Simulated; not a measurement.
# Notes on BaAg$_{2}$S$_{2}$

```
Ba Ag S
1.0
     4.36049    0.00000    0.00000
    -2.18024    3.77629    0.00000
     0.00000    0.00000    7.15215
Ba Ag S
1 2 2
Direct
  0.00000 0.00000 0.00000
  0.33330 0.66670 0.62250
  0.66670 0.33330 0.37750
  0.33330 0.66670 0.25290
  0.66670 0.33330 0.74710
```

Single point with PBE, no spin polarisation. Cutoff 420 eV, PAW datasets, 7×7×4 Γ-centred k mesh, fermi-dirac filling (width 0.118 eV).

**Charges.** Bader charges in e: Ba +1.37, Ag +0.30, S -0.99. In the mean Ba gives up most and S takes most.
**Band edges.** Within 0.7 eV of the edges, the states project mainly on S p (64 %) and Ag d (31 %) below the gap and on Ag s (32 %), S s (23 %) and Ba s (22 %) above it.
**Stress.** The pressure is 2.0 GPa (compression positive), so with the atoms held at these fractions the cell would first expand.
**Contacts.** Ag–S at 2.64 Å: least valence density 0.32 e/Å³ and ELF 0.23 there. Ag–Ag at 3.07 Å: least valence density 0.15 e/Å³ and ELF 0.10 there. Ba–S at 3.10 Å: least valence density 0.18 e/Å³ and ELF 0.14 there, a closed-shell (ionic or weak) contact. These are pseudo-fields; inside the PAW spheres they differ from the all-electron ones.
**Forces.** The largest is on S4 (and as large on other atoms): 0.06 eV/Å, components (0.00, 0.00, 0.06). It makes 0° with the line to a nearest neighbour, Ag2 at 2.64 Å, pointing towards it.
**Electronic structure.** The gap is 1.00 eV, direct at the points sampled.
**Formation energy.** -0.89 eV an atom against the elements' usual phases (free molecules for gases, crystals otherwise, with no correction for O₂ or N₂), so it is bound against them; other compounds may still compete. Relaxing would lower it.

Origin: a database entry at a rescaled volume.

The run behind this (5 atoms in its input) took 60 s (wall time) on one thread (processor not recorded). The program was a development build.
